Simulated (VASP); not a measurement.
ScPt:

```
Sc Pt
1.0
     3.28943    0.00000    0.00000
     0.00000    3.28943    0.00000
     0.00000    0.00000    3.28943
Sc Pt
1 1
Direct
  0.50000 0.50000 0.50000
  0.00000 0.00000 0.00000
```

The cell comes from a database or a generator and needn't be the stable form of this composition.

| Item | Value |
| --- | --- |
| Program | VASP 6.6.1 |
| Task | relaxation of cell and atoms |
| Functional | PBE |
| Dispersion | D3(BJ) |
| Potentials or basis | VASP PAW PBE potentials, release 64 (Sc_sv, Pt) |
| Cutoff | 600 eV |
| k mesh | 12 × 12 × 12 |
| Occupations | gaussian, width 0.1 eV |
| Spin | no spin polarisation |

At the start: pressure -3.4 GPa; volume 17.80 Å³/atom.

Where does the relaxation end?

Over 3 steps the energy falls by 4.6 meV/atom and the volume is 17.38 Å³/atom (-2.3 %); space group Pm-3m (No. 221, to 0.05 Å).

The path:
| step | energy change (eV) | largest force (eV/Å) | pressure (GPa) | volume (Å³) |
| --- | --- | --- | --- | --- |
| 1 | 0.0000 | 0.0000 | -3.44 | 35.59 |
| 2 | 0.0078 | 0.0000 | 5.16 | 33.66 |
| 3 | -0.0092 | 0.0000 | -0.02 | 34.76 |

Final structure:
```yaml
crystal:
  lattice:
    - [3.26348, 0.00000, 0.00000]
    - [0.00000, 3.26348, 0.00000]
    - [0.00000, 0.00000, 3.26348]
  atoms:
    - { symbol: Sc, position: [0.50000, 0.50000, 0.50000] }
    - { symbol: Pt, position: [0.00000, 0.00000, 0.00000] }
```

Caveat: pairwise dispersion overbinds metals, which lowers pressure and volume.

The PBE+D3(BJ) cell relaxation behind this (2 atoms in its input) took 74 s (wall time) on one MPI rank of Intel Xeon 6975P-C (Granite Rapids). Launch command: `mpirun -np 1 vasp_std > vasp.out`. The host was shared with other jobs, which can slow a run.
